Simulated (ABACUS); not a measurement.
# K (Im-3m) in ABACUS: equation of state

How stiff is K in PBE, and what volume does it want? The cell is scaled to several volumes.

Program: ABACUS 3.10.1. These are calculated values, not measurements. Logs are shortened: lines on timing, memory, paths and dates and some standing lists are left out, and cuts for length are marked.

## (1) The structure

It takes space group Im-3m (No. 229, cubic). Conventional cell: a = 5.395 Å, b = 5.395 Å, c = 5.395 Å, α = 90.00°, β = 90.00°, γ = 90.00°.

## (2) Equation of state, PBE, 73.81 Å³/atom (volume scaled by 0.94)

File INPUT:

```
INPUT_PARAMETERS
suffix              K
calculation         scf
basis_type          pw
pseudo_dir          ./
symmetry            1
dft_functional      pbe
ecutwfc             74
pseudo_rcut         10
nspin               1
nbands              9
ks_solver           dav
smearing_method     fd
smearing_sigma      0.00367493
scf_thr             1e-08
scf_nmax            100
mixing_type         broyden
mixing_beta         0.7
cal_force           1
cal_stress          1
kpar                4
```

File STRU:

```
ATOMIC_SPECIES
K 39.0983 K.upf

LATTICE_CONSTANT
1.8897261246

LATTICE_VECTORS
-2.6424908504 2.6424908504 2.6424908504
2.6424908504 -2.6424908504 2.6424908504
2.6424908504 2.6424908504 -2.6424908504

ATOMIC_POSITIONS
Direct

K
0.0
1
0.0000000000 0.0000000000 0.0000000000 1 1 1
```

File KPT:

```
K_POINTS
0
Gamma
7 7 7 0 0 0
```

Potentials or basis: PseudoDojo NC SR 0.4.1 PBE standard, plane waves.

The run is started by

```sh
> OMP_NUM_THREADS=1 mpirun -np 4 abacus > log
```

running log:

```text
ABACUS v3.10.1

               Atomic-orbital Based Ab-initio Computation at UStc

 ------------------------------------------------------------------------------------

 READING GENERAL INFORMATION
                           global_out_dir = OUT.K/
                           global_in_card = INPUT
                               pseudo_dir = ./
                              orbital_dir =
                                    DSIZE = 4
                                    GSIZE = 1

 READING UNITCELL INFORMATION
                                    ntype = 1
                  lattice constant (Bohr) = 1.88973
              lattice constant (Angstrom) = 1

 READING ATOM TYPE 1
                               atom label = K
                      L=0, number of zeta = 1
                      L=1, number of zeta = 1
                      L=2, number of zeta = 1
             number of atom for this type = 1

                        TOTAL ATOM NUMBER = 1
DIRECT COORDINATES
    atom                   x                   y                   z     mag                  vx                  vy                  vz
taud_K1            0.0000000000        0.0000000000        0.0000000000  0.0000        0.0000000000        0.0000000000        0.0000000000

                          Volume (Bohr^3) = 498.078
                             Volume (A^3) = 73.8074

 Lattice vectors: (Cartesian coordinate: in unit of a_0)
             -2.64249            +2.64249            +2.64249
             +2.64249            -2.64249            +2.64249
             +2.64249            +2.64249            -2.64249
 Reciprocal vectors: (Cartesian coordinate: in unit of 2 pi/a_0)
                   +0           +0.189215           +0.189215
            +0.189215                  +0           +0.189215
            +0.189215           +0.189215                  +0
 The esolver type has been set to : ksdft_pw

                PAO radial cut off (Bohr) = 10

 Read in pseudopotential file is K.upf
                     pseudopotential type = NC
          exchange-correlation functional = PBE
                 nonlocal core correction = 1
                        valence electrons = 9
                                     lmax = 2
                           number of zeta = 3
                     number of projectors = 6
                           L of projector = 0
                           L of projector = 0
                           L of projector = 1
                           L of projector = 1
                           L of projector = 2
                           L of projector = 2
     initial pseudo atomic orbital number = 5

 SETUP THE ELECTRONS NUMBER
             electron number of element K = 9
       total electron number of element K = 9
            AUTOSET number of electrons:  = 9
                           occupied bands = 5
                                   NBANDS = 9
                                   NLOCAL = 9

%%%%%%%%%%%%%%%%%%%%%%%%%%%%%%%%%%%%%%%%%%%%%%%%%%%%%%%%%%%%%%%%%%%%%%%%%%%%%%%%%%%%%%%%%%%%%%%%%%%%%%%%%%
 Warning: the number of valence electrons in pseudopotential > 1 for K: [Ar] 4s1
 Pseudopotentials with additional electrons can yield (more) accurate outcomes, but may be less efficient.
 If you're confident that your chosen pseudopotential is appropriate, you can safely ignore this warning.
%%%%%%%%%%%%%%%%%%%%%%%%%%%%%%%%%%%%%%%%%%%%%%%%%%%%%%%%%%%%%%%%%%%%%%%%%%%%%%%%%%%%%%%%%%%%%%%%%%%%%%%%%%

 SETUP THE PLANE WAVE BASIS
 energy cutoff for charge/potential (unit:Ry) = 296
            fft grid for charge/potential = [ 48, 48, 48 ]
                        fft grid division = [ 1, 1, 1 ]
        big fft grid for charge/potential = [ 48, 48, 48 ]
                                     nbxx = 110592
                                     nrxx = 110592

 SETUP PLANE WAVES FOR CHARGE/POTENTIAL
                    number of plane waves = 42891
                         number of sticks = 1657

 PARALLEL PW FOR CHARGE/POTENTIAL
     PROC   COLUMNS(POT)             PW
        1           1657          42891
 --------------- sum -------------------
        1           1657          42891
                            number of |g| = 345
                                  max |g| = 26.7086
                                  min |g| = 0

----------- Double Check Mixing Parameters Begin ------------
mixing_type: broyden
mixing_beta: 0.7
mixing_gg0: 1
mixing_gg0_min: 0.1
mixing_ndim: 8
----------- Double Check Mixing Parameters End ------------

 LATTICE VECTORS: (CARTESIAN COORDINATE: IN UNIT OF A0)
             -2.64249            +2.64249            +2.64249
             +2.64249            -2.64249            +2.64249
             +2.64249            +2.64249            -2.64249
                       right hand lattice = 1
                                   NORM_A = 4.57693
                                   NORM_B = 4.57693
                                   NORM_C = 4.57693
                           ALPHA (DEGREE) = 109.471
                           BETA  (DEGREE) = 109.471
                           GAMMA (DEGREE) = 109.471

 The lattice vectors have been changed (STRU_SIMPLE.cif)

(for optimal symmetric configuration:)
                             BRAVAIS TYPE = 2
                     BRAVAIS LATTICE NAME = 02. Cubic I (body-centered)
                                    ibrav = 2
                                    IBRAV = 2
                                  BRAVAIS = BODY CENTERED CUBIC
                       LATTICE CONSTANT A = 5.28498
Original cell was already a primitive cell.
                        ROTATION MATRICES = 48
              PURE POINT GROUP OPERATIONS = 48
                   SPACE GROUP OPERATIONS = 48
                              POINT GROUP = O_h
               POINT GROUP IN SPACE GROUP = O_h

 SETUP K-POINTS
                                    nspin = 1
                   Input type of k points = Monkhorst-Pack(Gamma)
                                   nkstot = 343
                       right hand lattice = 1
(for reciprocal lattice: )
                             BRAVAIS TYPE = 3
                     BRAVAIS LATTICE NAME = 03. Cubic F (face-centered)
                                    ibrav = 3
                       right hand lattice = 1
(for k-lattice: )
                             BRAVAIS TYPE = 3
                     BRAVAIS LATTICE NAME = 03. Cubic F (face-centered)
                                    ibrav = 3
                       right hand lattice = 1
                        ROTATION MATRICES = 48
                               nkstot_ibz = 20
K-POINTS REDUCTION ACCORDING TO SYMMETRY
     IBZ    DIRECT_X    DIRECT_Y    DIRECT_Z  WEIGHT  ibz2bz
       1  0.00000000  0.00000000  0.00000000  0.0029       0
       2 -0.14285714  0.14285714  0.00000000  0.0350       1
       3 -0.28571429  0.28571429  0.00000000  0.0350       2
       4 -0.42857143  0.42857143  0.00000000  0.0350       3
       5 -0.14285714 -0.14285714  0.28571429  0.0700       8
       6 -0.14285714 -0.28571429  0.42857143  0.1399       9
[... 12 lines left out ...]
      19  0.42857143  0.42857143  0.42857143  0.0233     130
      20 -0.42857143  0.42857143  0.42857143  0.0175     172

                               nkstot now = 20
[... K-POINTS DIRECT COORDINATES: 20 rows ...]

           k-point number in this process = 5
       minimum distributed K point number = 5
[... stars of the k points ...]

[... K-POINTS CARTESIAN COORDINATES: 5 rows ...]

[... K-POINTS DIRECT COORDINATES: 5 rows ...]

 SETUP PLANE WAVES FOR WAVE FUNCTIONS
     energy cutoff for wavefunc (unit:Ry) = 74
              fft grid for wave functions = [ 48, 48, 48 ]
                    number of plane waves = 6051
                         number of sticks = 451

 PARALLEL PW FOR WAVE FUNCTIONS
     PROC   COLUMNS(POT)             PW
        1            451           6051
 --------------- sum -------------------
        1            451           6051

 SETUP NONLOCAL PSEUDOPOTENTIALS IN PLANE WAVE BASIS
 K non-local projectors:
 projector 1 L=0
 projector 2 L=0
 projector 3 L=1
 projector 4 L=1
 projector 5 L=2
 projector 6 L=2
      TOTAL NUMBER OF NONLOCAL PROJECTORS = 18

 Init Non-Local PseudoPotential table :
 Init Non-Local-Pseudopotential done.

                                     npwx = 5425

 Make real space PAO into reciprocal space.
       max mesh points in Pseudopotential = 1001
     dq(describe PAO in reciprocal space) = 0.01
                                    max q = 1037

 number of pseudo atomic orbitals for K is 3
WARNING: norm of atomic wavefunction # 3 of atomic type K is 0.990334, renormalized

 -------------------------------------------
 SELF-CONSISTENT
 -------------------------------------------
                                 init_chg = atomic

 PW ALGORITHM --------------- ION=   1  ELEC=   1--------------------------------
 Notice: Threshold on eigenvalues was too large.
 hsover_error=0.09 > DRHO=0.00129301
 Origin diag ethr = 0.01
 New diag ethr = 1.43667e-05

 Density error is 0.00127211684639
                          Error Threshold = 1.43667305014e-05
----------------------------------------------------------
     Energy           Rydberg                 eV
----------------------------------------------------------
 E_KohnSham     -60.1102191141       -817.8414879806
 E_Harris       -60.3461095957       -821.0509426336
 E_Fermi        0.1354528969         1.8429312089
----------------------------------------------------------
[... 39 lines left out ...]
 Density error is 6.28288444036e-09
                          Error Threshold = 8.24167588896e-10
----------------------------------------------------------
     Energy           Rydberg                 eV
----------------------------------------------------------
 E_KohnSham     -60.1103857401       -817.8437550427
 E_KS(sigma->0) -60.1101293041       -817.8402660528
 E_Harris       -60.1103094812       -817.8427174876
 E_band         -10.4864361566       -142.6752834434
 E_one_elec     -36.9892894564       -503.2651015780
 E_Hartree      19.1065349964        259.9577449869
 E_xc           -12.7114529298       -172.9481897044
 E_Ewald        -29.5156654783       -401.5812307673
 E_entropy(-TS) -0.0005128719        -0.0069779799
 E_descf        0.0000000000         0.0000000000
 E_exx          0.0000000000         0.0000000000
 E_Fermi        0.1305770201         1.7765915011
----------------------------------------------------------

 charge density convergence is achieved
 final etot is -817.84375504 eV
 EFERMI = 1.7765915011 eV

 STATE ENERGY(eV) AND OCCUPATIONS    NSPIN == 1
 1/5 kpoint (Cartesian) = 0.0000 0.0000 0.0000 (5425 pws)
       1       -30.3483     0.00583090
       2       -13.7984     0.00583090
       3       -13.7984     0.00583090
       4       -13.7984     0.00583090
       5      -0.364943     0.00583090
       6        6.06790    3.10410e-40
       7        6.06790    3.10410e-40
       8        6.06790    3.10410e-40
       9        6.96203    5.31592e-48
[... 34 lines left out ...]
 5/5 kpoint (Cartesian) = 0.027031 0.027031 -0.054062 (5329 pws)
       1       -30.3463       0.139942
       2       -13.8305       0.139942
       3       -13.8076       0.139942
       4       -13.8013       0.139942
       5       0.373119       0.139942
       6        4.92286    6.57365e-29
       7        5.22192    1.66042e-31
       8        6.57826    2.74891e-43
       9        6.58326    2.48762e-43

------------------------------------------------------------------------------------------
 TOTAL-FORCE (eV/Angstrom)
------------------------------------------------------------------------------------------
                        K1         0.0000000000         0.0000000000         0.0000000000
------------------------------------------------------------------------------------------

----------------------------------------------------------------
 TOTAL-STRESS (KBAR)
----------------------------------------------------------------
        -0.0628592619        -0.0000000000        -0.0000000000
        -0.0000000000        -0.0628592619         0.0000000000
         0.0000000000         0.0000000000        -0.0628592619
----------------------------------------------------------------
 TOTAL-PRESSURE: -0.062859 KBAR

 --------------------------------------------
 !FINAL_ETOT_IS -817.8437550427163387 eV
 --------------------------------------------
```

Run time: 5.4 s. Hardware: 4 MPI ranks of Intel Xeon Platinum 8488C (Sapphire Rapids), shared host; peak memory 0.36 GiB.

Results:

```yaml
Free_energy: -817.8438 eV
Pressure: 0.0 GPa
Band_gap_on_the_k_mesh: none (metal or under the smearing width)
```

## (3) Equation of state, PBE, 75.38 Å³/atom (volume scaled by 0.96)

INPUT is that of step 2.

File STRU:

```
ATOMIC_SPECIES
K 39.0983 K.upf

LATTICE_CONSTANT
1.8897261246

LATTICE_VECTORS
-2.6611005540 2.6611005540 2.6611005540
2.6611005540 -2.6611005540 2.6611005540
2.6611005540 2.6611005540 -2.6611005540

ATOMIC_POSITIONS
Direct

K
0.0
1
0.0000000000 0.0000000000 0.0000000000 1 1 1
```

KPT is that of step 2.

Potentials or basis: PseudoDojo NC SR 0.4.1 PBE standard, plane waves.

The run is started by

```sh
> OMP_NUM_THREADS=1 mpirun -np 4 abacus > log
```

Run time: 5.4 s. Hardware: 4 MPI ranks of Intel Xeon Platinum 8488C (Sapphire Rapids), shared host; peak memory 0.36 GiB.

Results (log left out):

```
Free energy            : -817.8433 eV
Pressure               : -0.1 GPa
Band gap on the k mesh : none (metal or under the smearing width)
```

## (4) Equation of state, PBE, 76.95 Å³/atom (volume scaled by 0.98)

INPUT is that of step 3.

File STRU:

```
ATOMIC_SPECIES
K 39.0983 K.upf

LATTICE_CONSTANT
1.8897261246

LATTICE_VECTORS
-2.6794535516 2.6794535516 2.6794535516
2.6794535516 -2.6794535516 2.6794535516
2.6794535516 2.6794535516 -2.6794535516

ATOMIC_POSITIONS
Direct

K
0.0
1
0.0000000000 0.0000000000 0.0000000000 1 1 1
```

KPT is that of step 3.

The run is started by

```sh
> OMP_NUM_THREADS=1 mpirun -np 4 abacus > log
```

It took 5.5 s on 4 MPI ranks of Intel Xeon Platinum 8488C (Sapphire Rapids), shared host; peak memory 0.36 GiB.

It converged, with:

```yaml
Free_energy: -817.8422 eV
Pressure: -0.1 GPa
Band_gap_on_the_k_mesh: none (metal or under the smearing width)
```

## (5) Equation of state, PBE, 78.52 Å³/atom

INPUT is that of step 4.

File STRU:

```
ATOMIC_SPECIES
K 39.0983 K.upf

LATTICE_CONSTANT
1.8897261246

LATTICE_VECTORS
-2.6975585167 2.6975585167 2.6975585167
2.6975585167 -2.6975585167 2.6975585167
2.6975585167 2.6975585167 -2.6975585167

ATOMIC_POSITIONS
Direct

K
0.0
1
0.0000000000 0.0000000000 0.0000000000 1 1 1
```

KPT is that of step 4.

The run is started by

```sh
> OMP_NUM_THREADS=1 mpirun -np 4 abacus > log
```

It took 6.2 s on 4 MPI ranks of Intel Xeon Platinum 8488C (Sapphire Rapids), shared host; peak memory 0.4 GiB.

Results (log left out):

| Item | Value |
| --- | --- |
| Free energy | -817.8405 eV |
| Pressure | -0.2 GPa |
| Band gap on the k mesh | none (metal or under the smearing width) |

## (6) Equation of state, PBE, 80.09 Å³/atom (volume scaled by 1.02)

INPUT is that of step 5.

File STRU:

```
ATOMIC_SPECIES
K 39.0983 K.upf

LATTICE_CONSTANT
1.8897261246

LATTICE_VECTORS
-2.7154236633 2.7154236633 2.7154236633
2.7154236633 -2.7154236633 2.7154236633
2.7154236633 2.7154236633 -2.7154236633

ATOMIC_POSITIONS
Direct

K
0.0
1
0.0000000000 0.0000000000 0.0000000000 1 1 1
```

KPT is that of step 5.

Potentials or basis: PseudoDojo NC SR 0.4.1 PBE standard, plane waves.

The run is started by

```sh
> OMP_NUM_THREADS=1 mpirun -np 4 abacus > log
```

Wall time 5.6 s (4 MPI ranks of Intel Xeon Platinum 8488C (Sapphire Rapids), shared host); peak memory 0.4 GiB.

Results (log left out):

- Free energy: -817.8383 eV
- Pressure: -0.3 GPa
- Band gap on the k mesh: none (metal or under the smearing width)

## (7) Equation of state, PBE, 81.66 Å³/atom (volume scaled by 1.04)

INPUT is that of step 6.

File STRU:

```
ATOMIC_SPECIES
K 39.0983 K.upf

LATTICE_CONSTANT
1.8897261246

LATTICE_VECTORS
-2.7330567785 2.7330567785 2.7330567785
2.7330567785 -2.7330567785 2.7330567785
2.7330567785 2.7330567785 -2.7330567785

ATOMIC_POSITIONS
Direct

K
0.0
1
0.0000000000 0.0000000000 0.0000000000 1 1 1
```

KPT is that of step 6.

The run is started by

```sh
> OMP_NUM_THREADS=1 mpirun -np 4 abacus > log
```

It took 5.8 s on 4 MPI ranks of Intel Xeon Platinum 8488C (Sapphire Rapids), shared host; peak memory 0.4 GiB.

The run converged. Its results:

- Free energy: -817.8356 eV
- Pressure: -0.3 GPa
- Band gap on the k mesh: none (metal or under the smearing width)

## (8) Equation of state, PBE, 83.23 Å³/atom (volume scaled by 1.06)

INPUT is that of step 7.

File STRU:

```
ATOMIC_SPECIES
K 39.0983 K.upf

LATTICE_CONSTANT
1.8897261246

LATTICE_VECTORS
-2.7504652529 2.7504652529 2.7504652529
2.7504652529 -2.7504652529 2.7504652529
2.7504652529 2.7504652529 -2.7504652529

ATOMIC_POSITIONS
Direct

K
0.0
1
0.0000000000 0.0000000000 0.0000000000 1 1 1
```

KPT is that of step 7.

The run is started by

```sh
> OMP_NUM_THREADS=1 mpirun -np 4 abacus > log
```

Wall time 5.8 s (4 MPI ranks of Intel Xeon Platinum 8488C (Sapphire Rapids), shared host); peak memory 0.4 GiB.

The run converged. Its results:

```yaml
Free_energy: -817.8324 eV
Pressure: -0.3 GPa
Band_gap_on_the_k_mesh: none (metal or under the smearing width)
```

## (9) Equation of state, PBE

Potentials or basis: PseudoDojo NC SR 0.4.1 PBE standard, plane waves.

This step only gathers the single runs of the series.

What came out:

```
Equilibrium volume : 73.67 Å³/atom (rough: see the caveat)
Bulk modulus       : 3.6 GPa (rough)
```

Energy against volume, from the lowest point:
| volume (Å³/atom) | energy (meV/atom) |
| --- | --- |
| 73.807 | 0.00 |
| 75.378 | 0.42 |
| 76.948 | 1.52 |
| 78.519 | 3.22 |
| 80.089 | 5.46 |
| 81.659 | 8.20 |
| 83.230 | 11.39 |

Caveat: the minimum lies near or beyond the end of the volumes run.
